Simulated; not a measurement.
**NaLaS2: a single-point run**

Wanted: a converged single-point run for NaLaS2, and a check of what comes out. The structure is shown as the input types it.

Computed with an electronic-structure code (density functional or hybrid calculation with the settings of its input, plane waves (as first typed), unless a step's input says otherwise).

1 further run of the same task is left out (it didn't finish).

### Step 1. The starting structure

It takes space group R-3m (No. 166, trigonal). Conventional cell: a = 4.225 Å, b = 4.225 Å, c = 19.847 Å, α = 90.00°, β = 90.00°, γ = 120.00°. Na (site symmetry -3m) has 6 S at 3.00 Å as nearest neighbours. La (site symmetry -3m) has 6 S at 2.90 Å as nearest neighbours. Around S (site symmetry 3m) lie 3 La at 2.90 Å and 3 Na at 3.00 Å.

Structure file:

```xyz
4
Lattice="2.1124 1.2196 6.6156 -2.1124 1.2196 6.6156 0.0000 -2.4392 6.6156" Properties=species:S:1:pos:R:3 pbc="T T T"
Na    0.0000    0.0000    9.9234
La    0.0000    0.0000    0.0000
S     0.0000    0.0000   14.7972
S     0.0000    0.0000    5.0496
```

### Step 2. Input and run

File input.yaml:

```yaml
crystal:
  lattice:
    - [2.112369139, 1.2195768911, 6.6156081823]
    - [-2.112369139, 1.2195768911, 6.6156081823]
    - [0.0, -2.4391537821, 6.6156081823]
  atoms:
    - { symbol: Na, position: [0.5, 0.5, 0.5] }
    - { symbol: La, position: [0.0, 0.0, 0.0] }
    - { symbol: S, position: [0.7455713471, 0.7455713471, 0.7455713471] }
    - { symbol: S, position: [0.2544286529, 0.2544286529, 0.2544286529] }
kpoints:
  mp_grid: { grid: [6, 6, 6] }
hamiltonian:
  xc: pbesol
scf:
  occupations: { method: fixed }
  n_extra_bands: 5
  max_iter: 51
output:
  forces: true
  stress: true
  eigenvalues: true
basis:
  ecutrho_ratio: 2
```

The run is started by

```console
> dft run input.yaml --threads 4 --pin off --max-ram 4608MiB --backend cpu --events-out ev --progress --plain --runs-dir out
```

What happens when this is run?

The program finished normally, with warnings (cutoff below recommended). Its log warns: «basis.ecutrho_ratio = 2 (ecutrho = 840 eV) is below the records' recommended 1680 eV»

Look at the input: basis.ecutrho_ratio is 2. The density grid can't hold the products of the orbitals.

The test: delete basis.ecutrho_ratio (the default then holds).

Of two timed runs behind this (inputs of 4 atoms), the shorter took 1.9 s of wall time and the longer 2 s, on 4 threads of Arm Neoverse V1. Among them: PBEsol single point, 2 s. The hosts were shared, and the program was a development build.
